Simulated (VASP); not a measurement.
Write the native input for VASP 6.6.1 that does the following.

| Item | Value |
| --- | --- |
| Task | relaxation of cell and atoms |
| Functional | PBE |
| Potentials or basis | VASP PAW PBE potentials, release 64 (Mg, Si) |
| Cutoff | 520 eV |
| k mesh | 9 × 9 × 9 |
| Occupations | gaussian, width 0.1 eV |
| Spin | no spin polarisation |
| Further INCAR settings | ALGO = Normal; EDIFF = 1e-07; IBRION = 2; POTIM = 0.3; EDIFFG = -0.005; NSW = 60; ISIF = 3 |

The structure of Mg2Si lies in POSCAR:

```
Mg2Si                                   
1.0
   -0.0000000000      3.1791876225      3.1791876225
    3.1791876225     -0.0000000000      3.1791876225
    3.1791876225      3.1791876225     -0.0000000000
  Mg              Si            
     2     1
Direct
     0.2500000000000000    0.2500000000000000    0.2500000000000000
     0.7500000000000000    0.7500000000000000    0.7500000000000000
     1.0000000000000000    0.0000000000000000    0.0000000000000000
```

The input as run:

INCAR

```
SYSTEM = Mg2Si
PREC = Accurate
ENCUT = 520
EDIFF = 1E-7
ISMEAR = 0
SIGMA = 0.1
LREAL = .False.
LASPH = .True.
NELM = 120
ALGO = Normal
ISIF = 3
LWAVE = .False.
LCHARG = .False.
GGA = PE
IBRION = 2
NSW = 60
EDIFFG = -0.005
POTIM = 0.3
```

KPOINTS

```
regular mesh
0
Gamma
  9 9 9
  0 0 0
```

Potentials or basis: VASP PAW PBE potentials, release 64 (Mg, Si).

The run is started by

```sh
$ cat potpaw_PBE.64/Mg/POTCAR potpaw_PBE.64/Si/POTCAR > POTCAR
$ mpirun -np 1 vasp_std > vasp.out
```

It gave:

```yaml
Pressure_after_relaxing: 0.0 GPa
Band_gap_on_the_k_mesh: 0.29 eV, indirect (least direct gap 1.86 eV)
```

Caveat: the relaxation stopped at its first step, so nothing moved; an odd mesh through Γ misses points on the zone boundary, where band edges often lie.

Run time: 23 s on 1 thread of Intel(R) Xeon(R) Platinum 8175M CPU @ 2.50GHz (Skylake/Cascade Lake) (shared host), peak memory 0.21 GiB.
